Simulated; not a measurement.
# LaH4S2NO8 — 14N nuclear quadrupole resonance

Cell: a computed structure from the Materials Project (it need not be an observed phase), taken as it stands.

Space group P2_1/m (No. 11); a = 7.1701, b = 5.5497, c = 9.3553 Å, β = 98.55°.

| site | Wyckoff | site symmetry | x | y | z |
| --- | --- | --- | --- | --- | --- |
| La | 2e | m | 0.8022 | 0.2500 | 0.7239 |
| H3 | 2e | m | 0.8300 | 0.2500 | 0.1974 |
| H4 | 4f | 1 | 0.6238 | 0.3996 | 0.1465 |
| H6 | 2e | m | 0.3427 | 0.7500 | 0.6958 |
| S11 | 2e | m | 0.2761 | 0.2500 | 0.5659 |
| S12 | 2e | m | 0.1887 | 0.2500 | 0.0732 |
| N | 2e | m | 0.3154 | 0.7500 | 0.8006 |
| O17 | 2e | m | 0.9344 | 0.7500 | 0.0675 |
| O18 | 2e | m | 0.9002 | 0.7500 | 0.3685 |
| O19 | 2e | m | 0.4405 | 0.2500 | 0.6837 |
| O20 | 4f | 1 | 0.7182 | 0.5294 | 0.5233 |
| O21 | 4f | 1 | 0.3101 | 0.0296 | 0.0875 |
| O24 | 2e | m | 0.0775 | 0.2500 | 0.1975 |

One atom of each set is listed.

Method: Kohn–Sham DFT, r2SCAN, plane waves and PAW, scalar-relativistic, 500 eV cutoff, Γ-centred 3×4×3 k-points, Fermi–Dirac smearing 0.02 eV.

14N: I = 1, Q = 20.44 mb (year-2017 value). Static lattice, zero field.

Task: At which frequencies do the 14N NQR lines lie?

Result: For I = 1 the lines are ν± = (3/4)|C_Q|(1 ± η/3) and ν₀ = |C_Q|η/2.

```tsv
site	atoms	V_zz (10²¹ V/m²)	C_Q (MHz)	η	line frequencies (MHz)
N	2	-0.89	-0.438	0.93	0.204, 0.227, 0.430
```

The largest force is 0.5 eV/Å, so the atoms aren't at the calculated equilibrium and relaxing them would move these values.

The run behind this (32 atoms in its input) took 2.8 min (wall time) on one thread of Arm Neoverse V1. The command was `dft run input.yaml --threads 1 --pin off --max-ram 2560MiB --backend cpu --events-out ev --progress --plain --runs-dir out`. The host was shared, so the time is rough. The program was a development build.
